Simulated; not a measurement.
Property card for NaCrO₂

All numbers below come from DFT r2SCAN, scalar-relativistic, plane waves, PAW.

Plane waves to 500 eV, a k mesh through Γ of 9×9×9 on the computed 4-atom cell and Gaussian smearing (0.02 eV); collinear spin from starting moments 0 2.71 0 0 μB.

The structure is relaxed at this level of theory with its symmetry kept. Whether it is the stable form of this composition wasn't checked.

```cif
data_structure
_symmetry_space_group_name_H-M 'R-3m:H'
_symmetry_Int_Tables_number 166
_cell_length_a 2.9889
_cell_length_b 2.9889
_cell_length_c 15.8017
_cell_angle_alpha 90.000
_cell_angle_beta 90.000
_cell_angle_gamma 120.000
_cell_volume 122.25
loop_
_atom_site_label
_atom_site_type_symbol
_atom_site_symmetry_multiplicity
_atom_site_Wyckoff_symbol
_atom_site_fract_x
_atom_site_fract_y
_atom_site_fract_z
_atom_site_occupancy
Na1 Na 3 b 0.66667 0.33333 0.83333 1
Cr1 Cr 3 a 0.00000 0.00000 0.00000 1
O1 O 6 c 0.33333 0.66667 0.93424 1
```

* Space group: R-3m (No. 166)
* Volume per atom: 10.19 Å³
* Formation energy from the elements' standard states (uncorrected): -2.280 eV/atom
* Generalised Kohn–Sham band gap: 2.47 eV, indirect from (0.370, 0.370, -0.453) to F
* Löwdin character of the top 1 eV of the valence band: Cr 3d 75 %, O 2p 21 %
* Löwdin character of the lowest 1 eV of the conduction band: Cr 3d 77 %, O 2p 16 %
* Electron masses at the edge by Cartesian direction of the standard setting (m_e; degenerate bands sorted by energy; no spin-orbit coupling): x: 1.5; y: 0.96; z: 2.2
* Hole masses at the edge by Cartesian direction of the standard setting (m_e; degenerate bands sorted by energy; no spin-orbit coupling): x: 7.8; y: 2.4; z: 3.6
* Bulk modulus: 136 GPa
* Its pressure derivative: 4.5
* Bader charges (e): Na (1 in the cell) 0.86, Cr (1 in the cell) 1.80, O (2 in the cell) -1.33
* Total moment: 3.00 μB per cell
* Site moments (μB; atoms counted from 1 over the whole cell): Cr (atom 2) 2.47

The state reached may not be the lowest one.

Only this magnetic start was tried.

Cost: 8 runs of about 10 core-minutes in all, on Arm Neoverse V1 (shared hosts).